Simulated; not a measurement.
**LDA, PBE, PBEsol and r²SCAN on HfC**

```
Hf C
1.0
     0.00000    2.32500    2.32500
     2.32500    0.00000    2.32500
     2.32500    2.32500    0.00000
Hf C
1 1
Direct
  0.50000 0.50000 0.50000
  0.00000 0.00000 0.00000
```

Atom numbers follow the list: Hf1, C2.

The cell is COD entry 1539502, as deposited and not checked against the literature; nothing was relaxed.

Spin–orbit coupling is left out, though it moves levels of the heavy atoms by tenths of an eV or more.

One fixed cell is solved with several functionals by all-electron LAPW, scalar-relativistically. A positive pressure means that the functional wants a larger cell.

The runs use a Γ-centred 15×15×15 k mesh, Fermi–Dirac smearing of 0.05 eV, basis error target 1 meV/atom, no spin polarisation.

```csv
setting,P (GPa),"lowest level at Γ above −25 eV, from the valence-band top or, without a gap, the Fermi level (eV)"
PBE,0.25,-12.31
LDA,-11.82,?
PBEsol,?,-12.29
r²SCAN,-1.41,-13.05
```

Task: Give the missing entry: row "PBEsol", column "P (GPa)".

Result: -6.51.

Task: Fill in "lowest level at Γ above −25 eV, from the valence-band top or, without a gap, the Fermi level (eV)" for the row "LDA".

Result: -12.17.

Timing: 4 timed runs behind this (inputs of 2 atoms) took 9.5 to 17 s of wall time each, on one thread of AMD EPYC 9R45 (Zen 5), where recorded. Launch command: `dft run input.yaml --threads 1 --pin off --max-ram 2048MiB --backend cpu --events-out ev --progress --plain --runs-dir out`. Some hosts were shared, so the times are rough. The program was a development build.
